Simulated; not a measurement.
## TaRu (P4/mmm), rigid cleavage

Computed with DFT PBEsol, scalar-relativistic, plane waves, PAW. Settings: plane waves to 420 eV, k-mesh 19×19×6 (Γ-centred), Gaussian smearing 0.15 eV. Spin–orbit coupling is left out, which can shift energies with elements as heavy as these. No spin polarisation. Energies are free energies at this smearing, counted from the undisturbed cell; pressure is positive in compression.

Zero of the scan (relaxed at this level; with this scan's settings it stands at 0.1 GPa; it needn't be the usual structure):

```xyz
6
Lattice="-3.0235 0.0000 0.0000 0.0000 -3.0235 0.0000 0.0000 0.0000 10.1617" Properties=species:S:1:pos:R:3 pbc="T T T"
Ta   -1.5117   -1.5117    0.8466
Ta   -1.5117   -1.5117    4.2339
Ta   -1.5117   -1.5117    7.6211
Ru    0.0000    0.0000    9.3147
Ru    0.0000    0.0000    2.5403
Ru    0.0000    0.0000    5.9275
```

The cut lies on the cell's a–b face, a (0 0 1) plane (indices in the standard cell, whose axes needn't be the Cartesian ones shown) of area 9.14 Å², between layers 1.69 Å apart. Vector c is lengthened by d along the normal with the atoms' Cartesian places fixed: one unrelaxed cut a cell. The cell is metallic on the mesh throughout.

| d (Å) | energy (J/m²) |
| --- | --- |
| 0.00 | 0.00 |
| 0.50 | 0.99 |
| 1.00 | 2.85 |
| 2.00 | 5.65 |
| 3.00 | 6.75 |

Problem. Predict the traction dE/dd (GPa) at each point.

Solution.
```tsv
d (Å)	traction dE/dd (GPa)
0.00	0.1
0.50	33.2
1.00	37.6
2.00	17.8
3.00	5.9
```

Cost: 5 runs of about 9.4 core-minutes in all, on Arm Neoverse V1 (shared hosts).